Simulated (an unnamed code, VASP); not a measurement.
# TlCl: VASP beside the unnamed code

```xyz
2
Lattice="0.0000 2.8128 2.8128 2.8128 0.0000 2.8128 2.8128 2.8128 0.0000" Properties=species:S:1:pos:R:3 pbc="T T T"
Tl    0.0000    0.0000    0.0000
Cl    2.8128    2.8128    2.8128
```

Alike in both runs: functional PBE; dispersion D3(BJ); k mesh 8 × 8 × 8; no spin polarisation.

The unnamed code relaxed the structure, and its values are those at the end. VASP's run is a single point on that final structure, the one shown.

|  | VASP | unnamed code |
| --- | --- | --- |
| version | VASP 6.6.1 | unnamed code |
| potentials or method | VASP PAW PBE potentials, release 64 (Tl_d, Cl) | scalar-relativistic, plane waves, PAW |
| plane-wave cutoff (eV) | 520 | 420 |
| occupations | gaussian, width 0.01 eV | fixed |
| valence electrons in the cell | 20 | 20 |

```tsv
	VASP	unnamed code	unnamed code less VASP
gap on the k mesh at the Fermi level (eV)	0.29	0.28	-0.017
least direct gap on the mesh (eV)	0.29	0.28	-0.017
pressure (GPa)	21.9	22.0	+0.10
```

Caveats: so large a pressure means that the cell lies far from this level's equilibrium, or that cutoff or potentials fall short (VASP); spin-orbit coupling is left out, which as a rule narrows the gap of such compounds by several tenths of an eV. A k mesh can miss the band edges. Expect the measured gap to be larger: semilocal functionals such as PBE lack the derivative discontinuity.
